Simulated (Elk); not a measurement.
Eigenvalues along a path: a virtual crystal with nuclear charges 39.00, 16.30

```
cell (Å)
  0.0000 2.7437 2.7437
  2.7437 0.0000 2.7437
  2.7437 2.7437 0.0000
atom  nuclear charge  fractional position
  1  39.00  0.5000 0.5000 0.5000
  2  16.30  0.0000 0.0000 0.0000
```

The cell is entry 1539528 of the Crystallography Open Database, unrelaxed.

Computed with Elk 11.2.3 (with local patches); functional PBE, scalar-relativistic. Settings: a Γ-centred 10×10×10 k mesh, Fermi–Dirac smearing of 0.054 eV, R·Kmax = 7.5, lmax = 8, sphere radii Y 2.66, Z=16.30 2.25 bohr, no spin polarisation. Methods: all-electron APW+lo with Dirac cores.

This run: nuclear charge of S moved to 16.3.

Fractional nuclear charges stand for the mean of neighbouring elements (virtual-crystal approximation).

Elk's basis wasn't converged run by run.

Path points, in fractions of the reciprocal vectors: Γ (0.000, 0.000, 0.000), X (0.500, 0.000, 0.500), U (0.625, 0.250, 0.625), K (0.375, 0.375, 0.750), L (0.500, 0.500, 0.500), W (0.500, 0.250, 0.750). The distance column jumps between branches of the path. Levels in eV from the Fermi level; bands 2 to 16, counted from the lowest band of the run. The gap is zero.

```
# k(1/Å) point b2 b3 b4 b5 b6 b7 b8 b9 b10 b11 b12 b13 b14 b15 b16
0.000 Γ -23.47 -23.47 -23.47 -16.42 -4.45 -4.45 -4.45 -0.38 -0.38 -0.38 0.46 0.46 0.50 6.77 12.21
0.164 - -23.50 -23.48 -23.48 -16.35 -4.91 -4.53 -4.53 -0.54 -0.12 -0.12 0.51 0.57 1.20 7.10 11.60
0.327 - -23.56 -23.49 -23.49 -16.17 -5.76 -4.70 -4.70 -0.95 0.56 0.56 0.66 0.81 2.80 7.98 10.43
0.491 - -23.64 -23.52 -23.52 -15.98 -6.43 -4.86 -4.86 -1.43 0.89 1.20 1.50 1.50 4.64 9.17 9.24
0.654 - -23.71 -23.55 -23.55 -15.86 -6.72 -4.97 -4.97 -1.88 1.17 1.72 2.50 2.50 6.20 7.06 8.61
0.818 - -23.76 -23.57 -23.57 -15.85 -6.64 -5.03 -5.03 -2.24 1.43 2.28 3.26 3.26 5.25 6.96 8.60
0.981 - -23.78 -23.59 -23.59 -15.89 -6.40 -5.05 -5.05 -2.46 1.64 2.74 3.59 3.59 4.04 6.94 9.50
1.145 X -23.79 -23.60 -23.60 -15.92 -6.26 -5.05 -5.05 -2.54 1.71 2.86 3.65 3.65 3.69 6.82 10.81
1.280 - -23.79 -23.61 -23.59 -15.89 -6.25 -5.27 -5.13 -2.30 1.92 3.08 3.51 3.57 3.64 6.81 10.60
1.415 - -23.77 -23.66 -23.58 -15.80 -6.21 -5.77 -5.33 -1.70 2.49 3.12 3.33 3.39 3.78 6.81 9.65
1.550 U -23.74 -23.71 -23.56 -15.68 -6.32 -6.14 -5.57 -0.90 2.59 2.95 3.13 3.35 4.63 6.88 8.53
2.251 K -23.74 -23.71 -23.56 -15.68 -6.32 -6.14 -5.57 -0.90 2.59 2.95 3.13 3.35 4.63 6.88 8.53
2.403 - -23.77 -23.69 -23.54 -15.55 -6.82 -6.02 -5.81 0.20 1.92 2.40 2.73 4.53 5.40 7.09 7.53
2.555 - -23.80 -23.65 -23.52 -15.50 -7.09 -5.94 -5.83 1.27 1.40 1.79 2.30 4.80 5.68 7.43 7.67
2.707 - -23.80 -23.60 -23.50 -15.56 -7.07 -5.92 -5.59 0.69 1.20 1.71 2.57 3.71 5.54 7.67 7.90
2.858 - -23.74 -23.56 -23.48 -15.73 -6.75 -5.74 -5.30 0.22 0.66 1.32 2.07 3.57 4.24 7.64 8.39
3.010 - -23.66 -23.52 -23.48 -15.96 -6.18 -5.42 -5.00 -0.10 0.22 0.96 1.11 2.87 2.94 8.51 8.65
3.162 - -23.57 -23.49 -23.47 -16.19 -5.46 -5.01 -4.72 -0.29 -0.11 0.34 0.70 1.67 1.84 7.80 10.22
3.314 - -23.50 -23.48 -23.47 -16.35 -4.77 -4.62 -4.52 -0.36 -0.31 -0.17 0.53 0.79 0.88 7.06 11.63
3.466 Γ -23.47 -23.47 -23.47 -16.42 -4.45 -4.45 -4.45 -0.38 -0.38 -0.38 0.46 0.46 0.50 6.77 12.21
3.631 - -23.50 -23.47 -23.47 -16.34 -4.79 -4.61 -4.61 -0.32 -0.24 -0.24 0.75 0.75 0.86 7.11 11.58
3.796 - -23.60 -23.48 -23.48 -16.14 -5.55 -4.99 -4.99 -0.21 0.14 0.14 1.51 1.51 1.76 7.92 10.46
3.961 - -23.72 -23.49 -23.49 -15.86 -6.37 -5.40 -5.40 0.02 0.71 0.71 2.59 2.59 2.76 8.08 9.48
4.127 - -23.83 -23.50 -23.50 -15.57 -7.08 -5.75 -5.75 0.45 1.44 1.44 3.27 3.78 3.78 7.73 7.99
4.292 - -23.91 -23.50 -23.50 -15.35 -7.56 -5.97 -5.97 1.09 2.19 2.19 2.88 4.92 4.92 6.69 6.69
4.457 L -23.94 -23.50 -23.50 -15.27 -7.73 -6.05 -6.05 1.69 2.27 2.57 2.57 5.68 5.68 5.87 5.87
4.592 - -23.93 -23.52 -23.51 -15.30 -7.65 -6.04 -6.03 1.46 2.12 2.59 2.88 5.34 5.38 6.19 6.21
4.727 - -23.90 -23.55 -23.52 -15.37 -7.44 -6.03 -5.97 1.11 1.68 2.73 3.39 4.75 5.08 6.64 6.69
4.862 - -23.85 -23.60 -23.54 -15.47 -7.13 -6.00 -5.90 0.82 1.19 2.99 3.58 4.03 5.27 6.92 7.30
4.997 - -23.79 -23.65 -23.57 -15.57 -6.77 -5.98 -5.86 0.62 0.79 3.24 3.36 3.37 6.05 7.03 7.92
5.132 - -23.73 -23.68 -23.61 -15.64 -6.43 -5.97 -5.89 0.51 0.55 2.80 3.13 3.57 7.02 7.07 8.07
5.267 W -23.70 -23.70 -23.64 -15.66 -6.24 -5.96 -5.96 0.47 0.47 2.60 3.03 3.67 7.08 7.73 8.03
5.410 - -23.73 -23.66 -23.63 -15.70 -6.11 -6.09 -5.74 -0.62 1.61 2.46 3.18 3.67 5.63 7.38 8.84
5.553 - -23.76 -23.63 -23.62 -15.79 -6.20 -5.69 -5.46 -1.56 2.21 2.66 3.41 3.66 4.14 6.97 9.74
5.696 - -23.78 -23.60 -23.60 -15.88 -6.25 -5.25 -5.18 -2.26 1.90 3.14 3.39 3.63 3.66 6.82 10.67
5.839 X -23.79 -23.60 -23.60 -15.92 -6.26 -5.05 -5.05 -2.54 1.71 2.86 3.65 3.65 3.69 6.82 10.81
```

The Elk run behind this (2 atoms in its input) took 28 s (wall time) on one thread of Arm Neoverse N1. Command: `OMP_NUM_THREADS=1 elk`. The host was shared with other jobs.
